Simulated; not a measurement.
Input and command of a calculation (plane waves; scalar-relativistic PAW potentials unless the input names others):

```yaml
crystal:
  lattice:
    - [-2.8748763853, 2.8748763853, -5.1306942125]
    - [-5.7497527706, 0.0, 0.0]
    - [2.8748763853, 9.0608209854, 5.3751051124]
  atoms:
    - { symbol: Mg, position: [0.2496498889, 0.4962156864, 0.1588812616] }
    - { symbol: Mg, position: [0.7486003951, 0.4848718206, 0.6351440362] }
    - { symbol: Mg, position: [0.6249122623, 0.7490516528, 0.039815568] }
    - { symbol: Mg, position: [0.1238627686, 0.737707787, 0.5160783426] }
    - { symbol: Si, position: [-0.0019243518, -0.0208001124, 0.8732754235] }
    - { symbol: Si, position: [0.499125142, -0.0094562465, 0.3970126489] }
    - { symbol: Si, position: [0.8743875154, 0.2433797199, 0.2779469553] }
    - { symbol: Si, position: [0.3733380217, 0.2320358541, 0.7542097299] }
    - { symbol: P, position: [0.9372810756, 0.9148553511, 0.0993484148] }
    - { symbol: P, position: [0.4362315818, 0.9035114853, 0.5756111894] }
    - { symbol: P, position: [0.5830852315, 0.6193187461, 0.2385227236] }
    - { symbol: P, position: [0.0820357377, 0.6079748802, 0.7147854982] }
    - { symbol: P, position: [0.1867563287, 0.3247400552, 0.3374798021] }
    - { symbol: P, position: [0.685706835, 0.3133961894, 0.8137425767] }
    - { symbol: P, position: [0.2893779322, 0.1032608615, 0.9126996552] }
    - { symbol: P, position: [0.790427426, 0.1146047273, 0.4364368806] }
basis:
  ecutwfc: 420
kpoints:
  mp_grid: { grid: [5, 6, 3] }
hamiltonian:
  xc: pbe
scf:
  occupations: { method: gaussian, width: 0.05 }
  mixing: { preconditioner: local_kerker }
output:
  forces: true
  eigenvalues: true
  stress: true
```

```bash
dft run input.yaml --threads 2 --pin off --max-ram 5120MiB --backend cpu --events-out ev --progress --plain --runs-dir out
```

Abridged log:
```
Basis set: ecut = 420 eV, 6939 PW (Γ), exchange–correlation on 90×80×150 points (8 copies of the dense FFT grid, shifted against one another)
Bands: 64, of which v1, the nominal top of the filled ones, is band 48 counted from 1 (47 counted from 0)
Symmetry: 1 space group operations
k-points: 46 of 90 (time reversal used)
SCF iter   1: F=—  HF=-16289.928272 eV  |F-HF|=—  |Δ(HF+E_count)|=         —  Δρ=1.49e-3  dr2=1.50e-2  ethr=1.77e-3  ⟨swp⟩=9.1  Hψ=15459  notcnv=0  defer=110
SCF iter   2: F=—  HF=-16289.925356 eV  |F-HF|=—  |Δ(HF+E_count)|=   2.92e-3  Δρ=8.63e-4  dr2=3.68e-3  ethr=1.57e-5  ⟨swp⟩=3.4  Hψ=6456  notcnv=0  defer=222
SCF iter   3: F=—  HF=-16289.925080 eV  |F-HF|=—  |Δ(HF+E_count)|=   2.76e-4  Δρ=2.47e-4  dr2=3.36e-4  ethr=3.84e-6  ⟨swp⟩=2.7  Hψ=4262  notcnv=0  defer=10
automatic band count: iteration 3 solves 57 bands in place of 64: the levels show a gap, and the empty bands left out lie too high to hold charge; the band table lists the bands solved (type scf.n_extra_bands for more)
SCF iter   4: F=—  HF=-16289.925080 eV  |F-HF|=—  |Δ(HF+E_count)|=   6.95e-7  Δρ=7.50e-5  dr2=2.87e-5  ethr=3.50e-7  ⟨swp⟩=2.7  Hψ=4886  notcnv=0  defer=10
SCF iter   5: F=—  HF=-16289.925097 eV  |F-HF|=—  |Δ(HF+E_count)|=   1.75e-5  Δρ=1.62e-5  dr2=1.71e-6  ethr=2.99e-8  ⟨swp⟩=3.0  Hψ=5204  notcnv=0  defer=10
SCF iter   6: F=—  HF=-16289.925097 eV  |F-HF|=—  |Δ(HF+E_count)|=   1.55e-7  Δρ=3.82e-6  dr2=1.45e-7  ethr=1.78e-9  ⟨swp⟩=2.0  Hψ=3337  notcnv=0  defer=10
SCF iter   7: F=-16289.925097 eV  HF=-16289.925097 eV  |F-HF|=1.51e-8  |Δ(HF+E_count)|=   2.65e-9  Δρ=1.76e-6  dr2=1.78e-8  ethr=1.04e-10  ⟨swp⟩=11.5  Hψ=11584  notcnv=0
SCF 1 converged in 7 iterations: F = -16289.925097 eV  dr2 = 1.78e-8
SCF converged after 7 iterations
Free energy (F): -16289.925097 eV
Harris-Foulkes:  -16289.925097 eV  (|F-HF|=1.51e-8)
Internal energy: -16289.925097 eV  (E = F + TS)
E sigma→0 (E₀):  -16289.925097 eV
Fermi energy:    5.429165 eV
--- Forces (eV/Å), atoms counted from 1 ---
  atom   1  Mg     0.17498824    -0.52470335    -0.24761751
  atom   2  Mg    -0.03119462     0.10362915     0.06044586
  atom   3  Mg    -0.04038526    -0.82225591    -0.29916069
  atom   4  Mg    -0.08273333     0.02820173     0.00736893
  atom   5  Si     0.13646046     0.71142432     0.46646555
  atom   6  Si    -0.02853157     0.03039049     0.04376391
  atom   7  Si     0.10534221    -0.17676984    -0.14034955
  atom   8  Si     0.04876291     0.19909391     0.02957200
  atom   9  P     -0.35349038    -1.09009806    -0.72307839
  atom  10  P      0.05102182    -0.10484645    -0.04556215
  atom  11  P      0.10137694    -0.15087574    -0.05657237
  atom  12  P      0.11951889     0.13452032     0.12787491
  atom  13  P     -0.03735594    -0.07581479    -0.10251971
  atom  14  P     -0.21129720     0.73914894     0.48827492
  atom  15  P      0.03619540     1.02287905     0.39612601
  atom  16  P      0.01131295    -0.02391220    -0.00502920
--- Stress (GPa, compression-positive) ---
       -1.045549      -0.202979       0.106990
       -0.202979      -3.322604      -1.626488
        0.106990      -1.626488      -1.829034
  P = ⅓ Tr σ = -2.0657 GPa (-20.657 kbar)
```

Apart from outputs and empty bands, the input differs from a reference run on usual settings in scf.mixing.preconditioner: not typed → "local_kerker". The reference, at the same geometry (not necessarily relaxed), gave pressure -2.07 GPa, largest force 1.355 eV/Å, gap on the mesh 1.35 eV. This run converged in 7 SCF iterations (reference: 7) with an energy at zero smearing within 0.01 meV/atom of the reference's, pressure -2.07 GPa, largest force 1.355 eV/Å, gap on the mesh 1.35 eV.

Time: 30 s on 2 threads of Intel(R) Xeon(R) Platinum 8488C (Sapphire Rapids), with other jobs on the host, peak memory 1.1 GiB.